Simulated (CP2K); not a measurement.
Crystal: TlBiSe2.

```
Bi Tl Se
1.0
     7.97776    0.00000    0.00000
     6.82842    4.12521    0.00000
     6.82842    1.90249    3.66031
Bi Tl Se
1 1 2
Direct
  0.00000 0.00000 0.00000
  0.50000 0.50000 0.50000
  0.26120 0.26120 0.26120
  0.73880 0.73880 0.73880
```

The cell comes from a database or a generator and needn't be the stable form of this composition.

Base run:

| Quantity | Value |
| --- | --- |
| Program | CP2K 2026.2 |
| Functional | vdW-DF2 |
| Potentials or basis | POTENTIAL_UZH Bi GTH-PBE-q5, Tl GTH-PBE-q13, Se GTH-PBE-q6; TZVP-MOLOPT-PBE-GTH basis |
| Density cutoff | 9184 eV |
| k mesh | 7 × 7 × 7 |
| Occupations | fermi-dirac, width 0.05 eV |
| Spin | no spin polarisation |

Its results: band gap on the k mesh 0.32 eV, direct; pressure 5.3 GPa; largest force 0.318 eV/Å.

Question: After a change of settings the same cell gave: band gap on the k mesh 0.14 eV, direct; pressure 0.0 GPa; largest force 0.187 eV/Å. Which change was it?
A. functional from vdW-DF2 to OLYP
B. functional from vdW-DF2 to AM05
C. functional from vdW-DF2 to TASK
D. functional from vdW-DF2 to LDA

Answer: B.

Caveats: the potentials were made for another functional, which shifts forces and pressure; spin-orbit coupling is left out, which as a rule narrows the gap of such compounds by several tenths of an eV; an odd mesh through Γ misses points on the zone boundary, where band edges often lie; the basis of atomic orbitals isn't converged, which shifts pressures, moduli and gaps.

Runs at the PBE level aren't shown here.

Time and hardware: 6 timed runs behind this (inputs of 4 atoms) took 2.3 to 5.7 min of wall time each (median 2.6 min), on one thread of Arm Neoverse V2. Launch command: `OMP_NUM_THREADS=1 cp2k.psmp -i tlbise2_charges.inp -o tlbise2_charges.out`. The hosts were shared with other jobs, which can slow a run.
